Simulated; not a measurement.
Structure relaxation of SrBrF

Level of theory: DFT PBEsol, scalar-relativistic, plane waves, PAW. Cutoff 420 eV, Γ-centred k mesh, Gaussian smearing, no spin polarisation in the final step.

The start is a database structure of SrBrF, space group P4/nmm (No. 129).

```
CELL_PARAMETERS angstrom
4.22393 0.00000 0.00000
0.00000 4.22393 0.00000
0.00000 0.00000 7.38159
ATOMIC_POSITIONS crystal
Sr 0.00000 0.50000 0.81510
Sr 0.50000 0.00000 0.18490
Br 0.50000 0.00000 0.64895
Br 0.00000 0.50000 0.35105
F 0.50000 0.50000 0.00000
F 0.00000 0.00000 0.00000
```

Steps on the 6×6×4 mesh (6 atoms). 4 of 8 steps are shown, and the free energy counts from the last. Trial steps that were taken back and renewals of the plane-wave basis can be among the rows.

| step | ΔF (meV/atom) | V (Å³/atom) | P (GPa) | largest force component (eV/Å) |
| --- | --- | --- | --- | --- |
| 1 | 3.7 | 21.95 | -1.57 | 0.103 |
| 2 | -0.5 | 21.11 | 0.50 | 0.092 |
| 6 | 0.0 | 21.25 | -0.08 | 0.001 |
| 8 | 0.0 | 21.21 | -0.01 | 0.001 |

A final relaxation ran on a 6×6×4 mesh. The relaxed crystal, P4/nmm (No. 129):

Space group P4/nmm:1 (No. 129). a = 4.176 Å, b = 4.176 Å, c = 7.298 Å, α = 90.00°, β = 90.00°, γ = 90.00°
```
atom site symmetry x y z
  Sr    2c       4mm  0.0000  0.5000  0.8143
  Br    2c       4mm  0.5000  0.0000  0.6464
   F    2a      -4m2  0.5000  0.5000  0.0000
```

```
Volume per atom          : 21.21 Å³
Density                  : 4.87 g/cm³
Energy over the elements : -3.103 eV/atom
Gap on the 6×6×4 mesh    : 5.04 eV
```

The zero of energy is the elements' standard structures at the same level (F₂ as a molecule); no fitted shifts are applied.

The final run used a 6×6×4 mesh on its 6-atom cell and 0.02 eV smearing.

A structure relaxed within its symmetry needn't be a true minimum.

Cost: 2 runs of about 1.1 core-minutes in all, on Arm Neoverse V1 (shared hosts).